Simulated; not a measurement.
# Choice of functional: LaS

```
CELL_PARAMETERS angstrom
0.00000 2.94160 2.94160
2.94160 0.00000 2.94160
2.94160 2.94160 0.00000
ATOMIC_POSITIONS crystal
La 0.00000 0.00000 0.00000
S 0.50000 0.50000 0.50000
```

Atoms are numbered in the order listed.

Structure from Materials Project entry mp-2350 (possibly hypothetical), not relaxed further.

No spin–orbit coupling, which matters for the heavy atoms here.

One fixed cell is solved with several functionals by PAW (frozen-core files), scalar-relativistically. A positive pressure means that the functional wants a larger cell.

The PAW files were made with PBE; their cores are remade for each functional.

Numerical set-up: a Γ-centred 11×11×11 k mesh, Fermi–Dirac smearing of 0.05 eV, cutoff 500 eV, no spin polarisation; the PAW files were made with PBE, and the program remakes their frozen cores for this functional.

Cutoffs: r²SCAN 500 eV, LDA 420 eV, PBEsol 420 eV, PBE 420 eV.

```csv
setting,P (GPa),"lowest level at Γ above −25 eV, from the valence-band top or, without a gap, the Fermi level (eV)"
r²SCAN,?,-17.51
LDA,-4.92,-16.51
PBEsol,-3.25,-16.52
PBE,?,-16.62
```

Task: Fill in "P (GPa)" for the row "PBE".

Result: -0.01.

Task: Fill in "P (GPa)" for the row "r²SCAN".

Result: 0.26.

Run times: 4 timed runs behind this (inputs of 2 atoms) took 4.2 to 19 s of wall time each, on one thread (processor not recorded). The program was a development build.
